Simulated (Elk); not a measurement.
VS: Fourier components of the all-electron density

```
CELL_PARAMETERS angstrom
3.16980 0.00000 0.00000
-1.58490 2.74513 0.00000
0.00000 0.00000 6.12713
ATOMIC_POSITIONS crystal
V 0.00000 0.00000 0.00000
V 0.00000 0.00000 0.50000
S 0.66667 0.33333 0.25000
S 0.33333 0.66667 0.75000
```

Atoms are numbered in the order listed.

The conventional cell has a = 3.170 Å, b = 3.170 Å, c = 6.127 Å, α = 90.00°, β = 90.00°, γ = 120.00°. Around V (atom 1) lie 6 S at 2.39 Å. Around S (atom 3) lie 6 V at 2.39 Å.

The cell is the one relaxed in the Materials Project (mp-33031), not relaxed further here; entries there can be hypothetical.

The calculation used DFT, PBE, all-electron APW+lo, Dirac cores, scalar-relativistic bands (Elk 11.2.3 with local patches).

Numerical set-up: a Γ-centred 12×12×6 k mesh, Fermi–Dirac smearing of 0.0816 eV, R·Kmax = 8 on the mean sphere radius, lmax = 10, no spin polarisation; Elk's stock basis has no local orbital for empty d or f shells, so empty levels can lie too high; no run of a second program bears this one out, and levels, gaps and moments can depend on Elk's basis and start.

|F| is in electrons for the cell listed above (4 atoms), for atoms at rest (no thermal factor, no anomalous dispersion); h k l refer to that cell's reciprocal vectors, one member of each set of equal d and |F|.

| h k l | count | d (Å) | sin θ/λ (1/Å) | F modulus (e) |
| --- | --- | --- | --- | --- |
| 0 0 1 | 2 | 6.1271 | 0.082 | 0.00 |
| 0 0 2 | 2 | 3.0636 | 0.163 | ? |
| 1 0 0 | 6 | 2.7451 | 0.182 | 23.46 |
| 0 1 1 | 12 | 2.5052 | 0.200 | 19.42 |
| 1 0 2 | 12 | 2.0444 | 0.245 | 41.03 |
| 0 0 3 | 2 | 2.0424 | 0.245 | 0.00 |
| 1 0 3 | 12 | 1.6386 | 0.305 | 15.47 |
| 1 1 0 | 6 | 1.5849 | 0.315 | 44.56 |
| 1 -2 -1 | 12 | 1.5344 | 0.326 | 0.00 |
| 0 0 4 | 2 | 1.5318 | 0.326 | 43.60 |
| 1 1 2 | 12 | 1.4077 | 0.355 | 8.56 |
| 2 0 0 | 6 | 1.3726 | 0.364 | 16.36 |
| 2 0 1 | 12 | 1.3394 | 0.373 | 13.94 |
| 0 1 4 | 12 | 1.3376 | 0.374 | 16.20 |
| 2 0 -2 | 12 | 1.2526 | 0.399 | 31.03 |
| 1 1 -3 | 12 | 1.2521 | 0.399 | 0.00 |
| 0 0 5 | 2 | 1.2254 | 0.408 | 0.00 |
| 2 0 -3 | 12 | 1.1392 | 0.439 | 12.89 |
| 1 -1 -5 | 12 | 1.1190 | 0.447 | ? |
| 2 -1 -4 | 12 | 1.1014 | 0.454 | ? |

Question: Fill in the row 1 -1 -5.

Answer: |F| = 12.84 e.

Question: Fill in the row 0 0 2.

Answer: |F| = 12.01 e.

Question: Fill in the row 2 -1 -4.

Answer: |F| = 35.71 e.

Question: What is F(000)?

Answer: The number of electrons in the cell, 78.

Cost: the Elk run behind this (4 atoms in its input) needed 2.9 min of wall time on one thread (processor not recorded).
